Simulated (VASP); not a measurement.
# LiF: 2 changes to a working input (band structure)

LiF, Fm-3m (no. 225), 2 atoms in the cell. PBE; PAW potentials F, Li_sv (PBE set).

This input works:

INCAR.step1:
```
SYSTEM = LiF
GGA = PE ; ISMEAR = 0
SIGMA = 0.03 ; LWAVE = .False.
LCHARG = .True. ; NBANDS = 17
PREC = Accurate ; LASPH = .True.
LREAL = .False. ; ALGO = Normal
EDIFF = 1E-6 ; NELM = 120
GGA_COMPAT = .False. ; ENCUT = 580
EFERMI = MIDGAP
```

INCAR.step2, as INCAR.step1 but for:
```
- LCHARG = .True.
+ LCHARG = .False.
+ ICHARG = 11
```

KPOINTS.step1:
```
Automatic mesh
0
Gamma
  8 8 8
  0 0 0
```

KPOINTS.step2:
```
path GXWKGLUWLK,UX
12
line-mode
reciprocal
 0.0000000000  0.0000000000  0.0000000000  G
 0.5000000000  0.0000000000  0.5000000000  X

 0.5000000000  0.0000000000  0.5000000000  X
 0.5000000000  0.2500000000  0.7500000000  W

 0.5000000000  0.2500000000  0.7500000000  W
 0.3750000000  0.3750000000  0.7500000000  K

 0.3750000000  0.3750000000  0.7500000000  K
 0.0000000000  0.0000000000  0.0000000000  G

 0.0000000000  0.0000000000  0.0000000000  G
 0.5000000000  0.5000000000  0.5000000000  L

 0.5000000000  0.5000000000  0.5000000000  L
 0.6250000000  0.2500000000  0.6250000000  U

 0.6250000000  0.2500000000  0.6250000000  U
 0.5000000000  0.2500000000  0.7500000000  W

 0.5000000000  0.2500000000  0.7500000000  W
 0.5000000000  0.5000000000  0.5000000000  L

 0.5000000000  0.5000000000  0.5000000000  L
 0.3750000000  0.3750000000  0.7500000000  K

 0.6250000000  0.2500000000  0.6250000000  U
 0.5000000000  0.0000000000  0.5000000000  X
```

POSCAR:
```
LiF
1.0
    0.0000000000      2.0140000000      2.0140000000
    2.0140000000      0.0000000000      2.0140000000
    2.0140000000      2.0140000000      0.0000000000
F Li
1 1
Direct
    0.5000000000      0.5000000000      0.5000000000
    0.0000000000      0.0000000000      0.0000000000
```

Commands (each step's output is kept before the next begins):
```
cat potpaw_PBE.64/F/POTCAR potpaw_PBE.64/Li_sv/POTCAR > POTCAR
cp INCAR.step1 INCAR
cp KPOINTS.step1 KPOINTS
mpirun -np 1 vasp_std > vasp.out
cp INCAR.step2 INCAR
cp KPOINTS.step2 KPOINTS
mpirun -np 1 vasp_std > vasp.out
```

Change A:

```
(step 2)
- ISMEAR = 0
+ ISMEAR = -5
```

Change B:

k mesh: 8 × 8 × 8 becomes 1 × 1 × 1.

How does each of the changed runs end?

## Answer

- A: The run ends normally, and stays near the working input's results: band energies at the path's corners within 0.02 eV; smallest gap over path and mesh within 0.01 eV.
- B: The run ends normally, but its results are wrong: smallest gap over path and mesh 7.332 in place of 9.088 eV; band energies at the path's corners off by up to 2.637 eV. One k point for a small cell.

A small cell has a large Brillouin zone, which one k point can't stand for.

The working inputs serve as the yardstick here. Their own meshes and cutoffs needn't be converged.

Wall times with 2 atoms in the input: PBE band structure (3 runs), 10 to 17 s each; PBE relaxation, 8.4 min. They ran on one MPI rank of AMD EPYC 9R45 (Zen 5). Each time covers all that its run computed. The hosts were shared, so the times are rough.
